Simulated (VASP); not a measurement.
# SiF4 (P1) in VASP: further runs, part 2 of 2

VASP 6.6.1.

## 3. Band structure, revPBE (atoms moved 0.5 Å in one direction)

The input, INCAR:

```
PREC     = Accurate       # precision mode
ENCUT    = 520            # plane-wave cutoff, eV
EDIFF    = 1E-6           # SCF threshold, eV
ISMEAR   = -1             # smearing method
SIGMA    = 0.05           # smearing width, eV
LREAL    = False          # projectors in reciprocal space
LASPH    = True           # aspherical terms in the spheres
NELM     = 60             # most SCF steps
ALGO     = Normal         # electronic algorithm
ISIF     = 2              # what is computed and relaxed
LWAVE    = False          # write WAVECAR
LCHARG   = False          # write CHGCAR
GGA      = RE             # functional
NBANDS   = 43             # bands
```

The input, KPOINTS:

```
Automatic mesh
0
Gamma
  5 5 3
```

The input, POSCAR:

```
SiF4
1.0
   -2.7050000000      2.7050000000      2.7050000000
    2.7050000000     -2.7050000000      2.7050000000
    5.4100000000      5.4100000000      0.0000000000
Si F
2 8
Direct
    0.9240857800      0.0007342500      0.9763758400
    0.4240857800      0.5007342500      0.4763758400
    0.1909785500      0.1718164400      0.1779060400
    0.6909785500      0.6718164400      0.6779060400
    0.6749785500      0.9998164400      0.0059060400
    0.1749785500      0.4998164400      0.5059060400
    0.6909785500      0.6718164400      0.3339060400
    0.1909785500      0.1718164400      0.8339060400
    0.0189785500      0.6558164400      0.0059060400
    0.5189785500      0.1558164400      0.5059060400
```

The input, KPOINTS_OPT:

```
path GXSRAZGYX1A1TY,ZT
10
line-mode
reciprocal
 0.0000000000  0.0000000000  0.0000000000  G
 0.3750000000  0.3750000000  0.0000000000  X

 0.3750000000  0.3750000000  0.0000000000  X
 0.0000000000  0.5000000000  0.0000000000  S

 0.0000000000  0.5000000000  0.0000000000  S
 0.0000000000  0.5000000000  0.5000000000  R

 0.0000000000  0.5000000000  0.5000000000  R
 0.3750000000  0.3750000000  0.5000000000  A

 0.3750000000  0.3750000000  0.5000000000  A
 0.0000000000  0.0000000000  0.5000000000  Z

 0.0000000000  0.0000000000  0.5000000000  Z
 0.0000000000  0.0000000000  0.0000000000  G

 0.0000000000  0.0000000000  0.0000000000  G
-0.5000000000  0.5000000000  0.0000000000  Y

-0.5000000000  0.5000000000  0.0000000000  Y
-0.3750000000  0.6250000000  0.0000000000  X1

-0.3750000000  0.6250000000  0.0000000000  X1
-0.3750000000  0.6250000000  0.5000000000  A1

-0.3750000000  0.6250000000  0.5000000000  A1
-0.5000000000  0.5000000000  0.5000000000  T

-0.5000000000  0.5000000000  0.5000000000  T
-0.5000000000  0.5000000000  0.0000000000  Y

 0.0000000000  0.0000000000  0.5000000000  Z
-0.5000000000  0.5000000000  0.5000000000  T
```

Potentials or basis: VASP PAW PBE potentials, release 64 (Si, F).

Launch:

```sh
cat potpaw_PBE.64/Si/POTCAR potpaw_PBE.64/F/POTCAR > POTCAR
mpirun -np 1 vasp_std > vasp.out
```

OUTCAR:

```text
PREC = Accurate
   ENCUT = 520
   EDIFF = 1E-6
   ISMEAR = -1
   LREAL = False
   LASPH = True
   NELM = 60
   ISIF = 2
   GGA = RE

 ion  position               nearest neighbor table
   1  0.924  0.001  0.976-   5 1.19   8 1.65   9 1.83   3 1.98
   2  0.424  0.501  0.476-   6 1.19   7 1.65  10 1.83   4 1.98
   3  0.191  0.172  0.178-   1 1.98
   4  0.691  0.672  0.678-   2 1.98
   5  0.675  1.000  0.006-   1 1.19
   6  0.175  0.500  0.506-   2 1.19
   7  0.691  0.672  0.334-   2 1.65
   8  0.191  0.172  0.834-   1 1.65
   9  0.019  0.656  0.006-   1 1.83
  10  0.519  0.156  0.506-   2 1.83
[... 1348 lines left out ...]
  external PRESSURE =     222.8610265 kB  Pullay stress =       0.0000000 kB

 VOLUME and BASIS-vectors are now :
 -----------------------------------------------------------------------------
  energy-cutoff  :      520.00
  volume of cell :      158.34
      direct lattice vectors                 reciprocal lattice vectors
    -2.705000000  2.705000000  2.705000000    -0.092421442  0.092421442  0.184842884
     2.705000000 -2.705000000  2.705000000     0.092421442 -0.092421442  0.184842884
     5.410000000  5.410000000  0.000000000     0.092421442  0.092421442  0.000000000

 POSITION                                       TOTAL-FORCE (eV/Angst)
 -----------------------------------------------------------------------------------
      2.78453      7.77986      2.50164       -31.618919     24.342433     26.746060
      2.78453      2.36986      2.50164       -31.618919     24.342433     26.746060
      0.91064      1.01431      0.98136        -0.721712     -2.385025     -1.892782
      3.61564      3.71931      3.68636        -0.721712     -2.385025     -1.892782
      0.91064     -0.84673      4.53032        28.839103    -18.561848    -23.754719
      3.61564      1.85827      1.82532        28.839103    -18.561848    -23.754719
      1.75460      1.85827      3.68636         1.440596     -0.327493     -1.775059
      4.45960      4.56327      0.98136         1.440596     -0.327493     -1.775059
      1.75460     -1.69069      1.82532         2.060932     -3.068067      0.676499
      1.75460      3.71931      1.82532         2.060932     -3.068067      0.676499
 -----------------------------------------------------------------------------------
    total drift:                                0.004474     -0.001784     -0.001762

  FREE ENERGIE OF THE ION-ELECTRON SYSTEM (eV)
  ---------------------------------------------------
  free  energy   TOTEN  =       -38.0788513640 eV

  energy  without entropy=      -38.0788513639  energy(sigma->0) =      -38.07885136
```

stdout:

```text
POSCAR found type information on POSCAR SiF
 POSCAR found :  2 types and      10 ions
 scaLAPACK will be used
 -----------------------------------------------------------------------------
|                                                                             |
|                                                                             |
|     You enforced a specific xc type in the INCAR file but a different       |
[... 19 lines left out ...]

 POSCAR, INCAR and KPOINTS ok, starting setup
 FFT: planning ... GRIDC
 FFT: planning ... GRID_SOFT
 FFT: planning ... GRID
 WAVECAR not read
 entering main loop
 Start KPOINTS_OPT (optional k-point list driver)
k-point batch [1-38\120]
k-point batch [39-76\120]
k-point batch [77-114\120]
k-point batch [115-120\120]
```

Run time: 6.2 min. Hardware: 1 thread of Intel Xeon Platinum 8488C (Sapphire Rapids), shared host; peak memory 0.47 GiB.

Results:

```
Free energy             : -38.0789 eV
Pressure                : 22.3 GPa
Largest force           : 48.038 eV/Å
Band gap on the k mesh  : 4.73 eV
Band gap along the path : 4.72 eV
```

Forces on the atoms (eV/Å):
```
Si  -31.619  24.342  26.746
Si  -31.619  24.342  26.746
F    -0.722  -2.385  -1.893
F    -0.722  -2.385  -1.893
F    28.839 -18.562 -23.755
F    28.839 -18.562 -23.755
F     1.441  -0.327  -1.775
F     1.441  -0.327  -1.775
F     2.061  -3.068   0.676
F     2.061  -3.068   0.676
```

Levels at the corners of the path, in eV from the valence-band top:
```
point  band 28  band 29  band 30  band 31  band 32  band 33  band 34  band 35  band 36  band 37
    Γ    -0.85    -0.29    -0.25    -0.20    -0.06     4.72     6.62     8.55    10.20    10.27
    X    -0.95    -0.30    -0.27    -0.21    -0.05     6.21     6.90     8.87     9.49     9.99
    X    -0.95    -0.30    -0.27    -0.21    -0.05     6.21     6.90     8.87     9.49     9.99
    S    -1.00    -0.28    -0.28    -0.14    -0.14     6.42     6.42     9.15     9.15     9.84
    S    -1.00    -0.28    -0.28    -0.14    -0.14     6.42     6.42     9.15     9.15     9.84
    R    -0.98    -0.31    -0.25    -0.22    -0.05     6.29     6.79     8.53     9.18     9.77
    R    -0.98    -0.31    -0.25    -0.22    -0.05     6.29     6.79     8.53     9.18     9.77
    A    -0.99    -0.30    -0.26    -0.19    -0.07     6.37     6.78     8.82     9.49     9.89
    A    -0.99    -0.30    -0.26    -0.19    -0.07     6.37     6.78     8.82     9.49     9.89
    Z    -1.10    -0.28    -0.28    -0.13    -0.13     5.53     5.53     9.52     9.52    10.64
    Z    -1.10    -0.28    -0.28    -0.13    -0.13     5.53     5.53     9.52     9.52    10.64
    Γ    -0.85    -0.29    -0.25    -0.20    -0.06     4.72     6.62     8.55    10.20    10.27
    Γ    -0.85    -0.29    -0.25    -0.20    -0.06     4.72     6.62     8.55    10.20    10.27
    Y    -0.92    -0.31    -0.28    -0.22     0.00     6.10     7.30     8.66     9.36     9.73
    Y    -0.92    -0.31    -0.28    -0.22     0.00     6.10     7.30     8.66     9.36     9.73
   X1    -0.95    -0.30    -0.27    -0.21    -0.05     6.21     6.90     8.87     9.49     9.99
   X1    -0.95    -0.30    -0.27    -0.21    -0.05     6.21     6.90     8.87     9.49     9.99
   A1    -0.99    -0.30    -0.26    -0.19    -0.07     6.37     6.78     8.82     9.49     9.89
   A1    -0.99    -0.30    -0.26    -0.19    -0.07     6.37     6.78     8.82     9.49     9.89
    T    -0.99    -0.30    -0.30    -0.11    -0.11     6.59     6.59     9.24     9.24     9.93
    T    -0.99    -0.30    -0.30    -0.11    -0.11     6.59     6.59     9.24     9.24     9.93
    Y    -0.92    -0.31    -0.28    -0.22     0.00     6.10     7.30     8.66     9.36     9.73
    Z    -1.10    -0.28    -0.28    -0.13    -0.13     5.53     5.53     9.52     9.52    10.64
    T    -0.99    -0.30    -0.30    -0.11    -0.11     6.59     6.59     9.24     9.24     9.93
```

Caveat: the PAW data sets were made with another functional, which shifts forces and pressure a little.
